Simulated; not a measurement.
## NbN: pressure and largest V_zz against volume scale

Results calculated with an electronic-structure code, not measured. Periodic Kohn-Sham DFT of a crystal at fixed atoms, scaled to volume_scale times the given cell; pressure positive in compression, energy less spherical unpolarised free atoms, largest_vzz the field gradient of largest size among the nuclei.

The cell before it is scaled or strained (space group P6_3/mmc, No. 194):
```
cell vectors (Å)
   2.9670     0.0000     0.0000
  -1.4835     2.5695     0.0000
   0.0000     0.0000     5.5380
atoms (fractions of the cell vectors)
Nb  0.33333  0.66667  0.25000
Nb  0.66667  0.33333  0.75000
N   0.00000  0.00000  0.00000
N   0.00000  0.00000  0.50000
```

Settings of every row: method all-electron PAW; functional PBE; relativity scalar; k mesh 14x14x7; filling fermi-dirac; smearing width 0.05 eV; nucleus gaussian.

Atom start moment: 0 on all atoms.

Limits: field gradient without spin-orbit coupling on heavy atoms; no gap: field gradients move with the k mesh.

```
row  volume scale  V (Å³/atom)  pressure (GPa)  largest V_zz (1e21 V/m^2)
  1          0.94        9.922           29.33                      3.533
  2          0.96       10.133          20.504                      3.656
  3          0.98       10.344          12.563                      3.765
  4          0.99       10.449           8.896                      3.815
  5             1       10.555           5.418                      3.861
  6          1.01       10.661               ?                          ?
  7          1.02       10.766          -1.012                      3.947
  8          1.04       10.977          -6.798                      4.021
  9          1.06       11.188         -12.002                      4.087
```

Question: what pressure and largest V_zz should row 6 give?

Worked fit of pressure. Take u = (V_r/V)^(2/3) − 1 with V_r = 10.502 Å³ an atom, which is twice the finite (Eulerian) strain; such expansions in the strain, on which the Birch-Murnaghan equation of state is built, carry the rest volume and the bulk modulus. The shown rows have u = 0.0386, 0.02413, 0.01016, 0.00338, -0.00335, -0.01642, -0.02906, -0.04131. Least squares give pressure = 7.138 + 519.292 × u + 1400.23 × u² + 1094 × u³ GPa; a parabola predicts inner rows, each left out in turn, worse (root mean square 0.019 against 0.0092 GPa). The rows lie off it by -0.002, 0.005, 0.003, -0.013, 0.004, 0.004, -0.001, 0.000 (root mean square 0.0055 GPa). The pressure vanishes at u = -0.0143, or V = 10.73 Å³ an atom, and there the bulk modulus at fixed shape and fractions is B = −V dP/dV = (2/3)(1 + u) dP/du = 315 GPa. Letting shape and atoms relax would as a rule lower it, by much in layered, chain or molecular crystals. The withheld row has u = -0.00997, so the fit gives 7.138 + 519.292 × (-0.00997) + 1400.23 × (-0.00997)² + 1094 × (-0.00997)³ = 2.099 GPa.

The calculation gave 2.118 GPa. The fit lies 0.019 GPa (0.046 % of the column's range) below it; its largest miss of a shown row is 0.013 GPa.

Worked fit of largest V_zz. Take t = volume scale − 1. The shown rows have t = -0.06, -0.04, -0.02, -0.01, 0, 0.02, 0.04, 0.06. Least squares give largest V_zz = 3.8617 + 4.596 × t − 14.37 × t² 1e21 V/m^2; a straight line predicts inner rows, each left out in turn, worse (root mean square 0.017 against 0.0014 1e21 V/m^2). The rows lie off it by -0.001, 0.001, 0.001, 0.001, -0.001, -0.001, -0.002, 0.001. The withheld row has t = 0.01, so the fit gives 3.8617 + 4.596 × (0.01) − 14.37 × (0.01)² = 3.906 1e21 V/m^2.

The calculation gave 3.905 1e21 V/m^2. The fit lies 0.001 1e21 V/m^2 (0.18 % of the column's range) above it, one unit of the last digit.

Cost: 9 timed runs behind this (inputs of 4 atoms) took 16 to 40 s of wall time each (median 27 s), on one thread of various Arm Neoverse and Intel Xeon processors. Launch command: `dft run input.yaml --threads 1 --pin off --max-ram 4096MiB --backend cpu --events-out ev --progress --plain --runs-dir out`. The hosts were shared, so the times are rough. The program was a development build.
